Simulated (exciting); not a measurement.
# TaC (Fm-3m) in exciting: reference runs

Aim: a first look at TaC with PBE, on the cell as given, and energy against volume gives the equilibrium volume and stiffness.

All numbers are computed with exciting sodium; they aren't measurements. Logs are shortened: lines on timing, memory, paths and dates and some standing lists are left out, and cuts for length are marked.

### 1 The crystal as given

Symmetry: Fm-3m, No. 225, cubic system. Conventional cell: a = 4.446 Å, b = 4.446 Å, c = 4.446 Å, α = 90.00°, β = 90.00°, γ = 90.00°. Ta (site symmetry m-3m) has 6 C at 2.22 Å as nearest neighbours. Around C (site symmetry m-3m) lie 6 Ta at 2.22 Å.

### 2 Single point, PBE

The input, input.xml:

```xml
<input>
  <title>TaC</title>
  <structure speciespath="./" tshift="false">
    <crystal scale="1">
      <basevect>0.000000000000 4.200861175043 4.200861175043</basevect>
      <basevect>4.200861175043 0.000000000000 4.200861175043</basevect>
      <basevect>4.200861175043 4.200861175043 0.000000000000</basevect>
    </crystal>
    <species speciesfile="Ta.xml" rmt="2.3">
      <atom coord="0.000000000000 0.000000000000 0.000000000000"/>
    </species>
    <species speciesfile="C.xml" rmt="1.45">
      <atom coord="0.500000000000 0.500000000000 0.500000000000"/>
    </species>
  </structure>
  <groundstate do="fromscratch" ngridk="10 10 10" rgkmax="7.5" gmaxvr="14" lmaxapw="10" lmaxmat="10" lmaxvr="8" xctype="GGA_PBE" stype="Fermi Dirac" swidth="0.00183747" nempty="14" ValenceRelativity="iora*" epsengy="1e-05" epspot="1e-05" maxscl="60" tforce="true" outputlevel="normal"/>
</input>
```

Potentials or basis: all-electron LAPW+lo, shipped species files, valence relativity iora*.

Command:

```console
OMP_NUM_THREADS=1 exciting_smp
```

INFO.OUT:

```text
================================================================================
EXCITING SODIUM started
[... 10 lines left out ...]

 Lattice vectors (cartesian) :
      0.0000000000      4.2008611750      4.2008611750
      4.2008611750      0.0000000000      4.2008611750
      4.2008611750      4.2008611750      0.0000000000

 Reciprocal lattice vectors (cartesian) :
     -0.7478449115      0.7478449115      0.7478449115
      0.7478449115     -0.7478449115      0.7478449115
      0.7478449115      0.7478449115     -0.7478449115

 Unit cell volume                           :     148.2671654567
 Brillouin zone volume                      :       1.6729949121

 Species :    1 (Ta)
     parameters loaded from                 :    Ta.xml
     name                                   :    tantalum
     nuclear charge                         :     -73.00000000
     electronic charge                      :      73.00000000
     atomic mass                            :  329847.84330000
     muffin-tin radius                      :       2.30000000
     # of radial points in muffin-tin       :     450

     atomic positions (lattice) :
       1 :   0.00000000  0.00000000  0.00000000

 Species :    2 (C)
     parameters loaded from                 :    C.xml
     name                                   :    carbon
     nuclear charge                         :      -6.00000000
     electronic charge                      :       6.00000000
     atomic mass                            :   21894.16673000
     muffin-tin radius                      :       1.45000000
     # of radial points in muffin-tin       :     250

     atomic positions (lattice) :
       1 :   0.50000000  0.50000000  0.50000000

 Total number of atoms per unit cell        :       2

 Spin treatment                             :    spin-unpolarised

 Number of Bravais lattice symmetries       :      48
 Number of crystal symmetries               :      48

 k-point grid                               :      10   10   10
 Total number of k-points                   :      47
 k-point set is reduced with crystal symmetries

 R^MT_min * |G+k|_max (rgkmax)              :       7.50000000
 Species with R^MT_min                      :       2 (C)
 Maximum |G+k| for APW functions            :       5.17241379
 Maximum |G| for potential and density      :      14.00000000

 G-vector grid sizes                        :      27    27    27
 Total number of G-vectors                  :    6855

 Maximum angular momentum used for
     APW functions                          :      10
     computing H and O matrix elements      :      10
     potential and density                  :       8
     inner part of muffin-tin               :       2

 Total nuclear charge                       :     -79.00000000
 Total electronic charge                    :      79.00000000
 Total core charge                          :      48.00000000
 Total valence charge                       :      31.00000000

 Number of empty states                     :      14
 Total number of valence states             :      30

 Maximum Hamiltonian size                   :     390
 Maximum number of plane-waves              :     359
 Total number of local-orbitals             :      31

 Exchange-correlation type                  :      20
     Perdew-Burke-Ernzerhof, Phys. Rev. Lett. 77, 3865 (1996)
     Generalised gradient approximation (GGA)

 Smearing scheme                            :    Fermi-Dirac
 Smearing width                             :       0.00183747

 Using multisecant Broyden potential mixing
[... 16 lines left out ...]
+ SCF iteration number :    1                                                  +
++++++++++++++++++++++++++++++++++++++++++++++++++++++++++++++++++++++++++++++++
 Total energy                               :    -15642.28637619
 _______________________________________________________________
 Fermi energy                               :         0.56073595
 Kinetic energy                             :     17596.10708758
 Coulomb energy                             :    -32915.49869762
 Exchange energy                            :      -318.26047417
 Correlation energy                         :        -4.63429198

 DOS at Fermi energy (states/Ha/cell)       :        14.54881491

 Electron charges :
     core                                   :        48.00000000
     core leakage                           :         0.00008465
     valence                                :        31.00000000
     interstitial                           :         4.39409106
     charge in muffin-tin spheres :
                  atom     1    Ta          :        69.66225432
                  atom     2     C          :         4.94365462
     total charge in muffin-tins            :        74.60590894
     total charge                           :        79.00000000

++++++++++++++++++++++++++++++++++++++++++++++++++++++++++++++++++++++++++++++++
+ SCF iteration number :    2                                                  +
++++++++++++++++++++++++++++++++++++++++++++++++++++++++++++++++++++++++++++++++
 Total energy                               :    -15663.50088965
 _______________________________________________________________
 Fermi energy                               :         0.56322042
 Kinetic energy                             :     17581.59616878
 Coulomb energy                             :    -32921.99479700
 Exchange energy                            :      -318.45149290
 Correlation energy                         :        -4.65076853

 DOS at Fermi energy (states/Ha/cell)       :        15.52100978

 Electron charges :
     core                                   :        48.00000000
     core leakage                           :         0.00008722
     valence                                :        31.00000000
     interstitial                           :         4.44594836
     charge in muffin-tin spheres :
                  atom     1    Ta          :        70.10382522
                  atom     2     C          :         4.45022641
     total charge in muffin-tins            :        74.55405164
     total charge                           :        79.00000000
[... 470 lines left out ...]
++++++++++++++++++++++++++++++++++++++++++++++++++++++++++++++++++++++++++++++++
+ SCF iteration number :   19                                                  +
++++++++++++++++++++++++++++++++++++++++++++++++++++++++++++++++++++++++++++++++
 Total energy                               :    -15664.26581645
 _______________________________________________________________
 Fermi energy                               :         0.57917294
 Kinetic energy                             :     17579.87753486
 Coulomb energy                             :    -32921.06244812
 Exchange energy                            :      -318.42616195
 Correlation energy                         :        -4.65474123

 DOS at Fermi energy (states/Ha/cell)       :         7.03984762

 Electron charges :
     core                                   :        48.00000000
     core leakage                           :         0.00008639
     valence                                :        31.00000000
     interstitial                           :         4.43356185
     charge in muffin-tin spheres :
                  atom     1    Ta          :        70.25855478
                  atom     2     C          :         4.30788337
     total charge in muffin-tins            :        74.56643815
     total charge                           :        79.00000000

 RMS change in effective potential (target) :  0.231292E-07  ( 0.100000E-04)
 Absolute change in total energy   (target) :  0.336709E-05  ( 0.100000E-04)
 Charge distance                   (target) :  0.998415E-09  ( 0.100000E-04)
 Abs. change in max-nonIBS-force   (target) :   0.00000      ( 0.500000E-04)

++++++++++++++++++++++++++++++++++++++++++++++++++++++++++++++++++++++++++++++++
| Convergency criteria checked for the last 2 iterations                       +
| Convergence targets achieved. Performing final SCF iteration                 +
++++++++++++++++++++++++++++++++++++++++++++++++++++++++++++++++++++++++++++++++
 Total energy                               :    -15664.26581653
 _______________________________________________________________
 Fermi energy                               :         0.57917294
 Kinetic energy                             :     17579.87753496
 Coulomb energy                             :    -32921.06244830
 Exchange energy                            :      -318.42616196
 Correlation energy                         :        -4.65474123

 DOS at Fermi energy (states/Ha/cell)       :         7.03984773

 Electron charges :
     core                                   :        48.00000000
     core leakage                           :         0.00008639
     valence                                :        31.00000000
     interstitial                           :         4.43356185
     charge in muffin-tin spheres :
                  atom     1    Ta          :        70.25855478
                  atom     2     C          :         4.30788337
     total charge in muffin-tins            :        74.56643815
     total charge                           :        79.00000000

++++++++++++++++++++++++++++++++++++++++++++++++++++++++++++++++++++++++++++++++
+ Self-consistent loop stopped                                                 +
++++++++++++++++++++++++++++++++++++++++++++++++++++++++++++++++++++++++++++++++
 STATE.OUT is written

--------------------------------------------------------------------------------
- Writing atomic positions and forces                                          -
--------------------------------------------------------------------------------

 Atomic positions (lattice) :
 atom     1  Ta  :     0.00000000    0.00000000    0.00000000
 atom     2   C  :     0.50000000    0.50000000    0.50000000

 Total atomic forces including IBS (cartesian) :
 atom     1  Ta  :     0.00000000    0.00000000   -0.00000000
 atom     2   C  :    -0.00000000    0.00000000    0.00000000

 Atomic force components including IBS (cartesian) :
 atom     1  Ta  :     0.00000000    0.00000000   -0.00000000   HF force
                 :    -0.00000000   -0.00000000    0.00000000   core correction
                 :     0.00000000    0.00000000    0.00000000   IBS correction
 atom     2   C  :    -0.00000000   -0.00000000    0.00000000   HF force
                 :     0.00000000    0.00000000   -0.00000000   core correction
                 :    -0.00000000   -0.00000000   -0.00000000   IBS correction

********************************************************************************
* Groundstate module stopped                                                   *
********************************************************************************

--------------------------------------------------------------------------------
- CAUTION! Warnings have been written in file WARNING.OUT !                    -
--------------------------------------------------------------------------------
================================================================================
| EXCITING SODIUM stopped                                                      =
================================================================================
```

Wall time 3.1 min (1 thread of Arm Neoverse V1, shared host); peak memory 0.13 GiB.

Results:

```yaml
Free_energy: -426246.3898 eV
Band_gap_on_the_k_mesh: none (metal or under the smearing width)
All_electrons_inside_the_program's_atomic_spheres: Ta 70.26; C 4.31 (radii Ta 2.3, C 1.45 bohr)
```

Levels at points of the mesh, in eV from the Fermi level:
| k point | band 13 | band 14 | band 15 | band 16 | band 17 | band 18 | band 19 | band 20 |
| --- | --- | --- | --- | --- | --- | --- | --- | --- |
| (0.00, 0.00, 0.00) | -1.29 | -1.29 | -1.29 | -0.44 | -0.44 | -0.44 | 0.72 | 0.72 |
| (0.50, 0.00, 0.00) | -8.72 | -5.47 | -5.47 | 2.81 | 2.81 | 3.79 | 5.42 | 10.11 |
| (0.50, 0.50, 0.00) | -4.57 | -4.53 | -1.72 | -1.72 | 2.70 | 4.20 | 4.20 | 7.02 |

Caveat: the log's total energy holds no entropy term; the free energy is that total less TS from the occupations. Spin-orbit coupling is left out, which matters for the levels of Ta.

### 3 Equation of state, PBE, 10.33 Å³/atom (volume scaled by 0.94)

The input, input.xml:

```xml
<input>
  <title>TaC</title>
  <structure speciespath="./" tshift="false">
    <crystal scale="1">
      <basevect>0.000000000000 4.115105251763 4.115105251763</basevect>
      <basevect>4.115105251763 0.000000000000 4.115105251763</basevect>
      <basevect>4.115105251763 4.115105251763 0.000000000000</basevect>
    </crystal>
    <species speciesfile="Ta.xml" rmt="2.3">
      <atom coord="0.000000000000 0.000000000000 0.000000000000"/>
    </species>
    <species speciesfile="C.xml" rmt="1.45">
      <atom coord="0.500000000000 0.500000000000 0.500000000000"/>
    </species>
  </structure>
  <groundstate do="fromscratch" ngridk="10 10 10" rgkmax="7.5" gmaxvr="14" lmaxapw="10" lmaxmat="10" lmaxvr="8" xctype="GGA_PBE" stype="Fermi Dirac" swidth="0.00183747" nempty="14" ValenceRelativity="iora*" epsengy="1e-05" epspot="1e-05" maxscl="60" outputlevel="normal"/>
</input>
```

Potentials or basis: all-electron LAPW+lo, shipped species files, valence relativity iora*.

Command:

```console
OMP_NUM_THREADS=1 exciting_smp
```

Wall time 2.5 min (1 thread of Arm Neoverse V1, shared host); peak memory 0.12 GiB.

It converged, with:

```
Free energy                                       : -426246.2388 eV
Band gap on the k mesh                            : none (metal or under the smearing width)
All electrons inside the program's atomic spheres : Ta 70.38; C 4.36 (radii Ta 2.3, C 1.45 bohr)
```

Caveat: the log's total energy holds no entropy term; the free energy is that total less TS from the occupations.

### 4 Equation of state, PBE, 10.55 Å³/atom (volume scaled by 0.96)

input.xml: that of step 3 with these lines changed.

```diff
@@ -4,5 +4,5 @@
     <crystal scale="1">
-      <basevect>0.000000000000 4.115105251763 4.115105251763</basevect>
-      <basevect>4.115105251763 0.000000000000 4.115105251763</basevect>
-      <basevect>4.115105251763 4.115105251763 0.000000000000</basevect>
+      <basevect>0.000000000000 4.144085821001 4.144085821001</basevect>
+      <basevect>4.144085821001 0.000000000000 4.144085821001</basevect>
+      <basevect>4.144085821001 4.144085821001 0.000000000000</basevect>
     </crystal>
```

Command:

```console
OMP_NUM_THREADS=1 exciting_smp
```

It took 2.7 min on 1 thread of Arm Neoverse V1, shared host; peak memory 0.12 GiB.

Results (log left out):

```
Free energy                                       : -426246.3119 eV
Band gap on the k mesh                            : none (metal or under the smearing width)
All electrons inside the program's atomic spheres : Ta 70.34; C 4.34 (radii Ta 2.3, C 1.45 bohr)
```

Caveat: the log's total energy holds no entropy term; the free energy is that total less TS from the occupations.

(Part 1 of 2 ends here.)
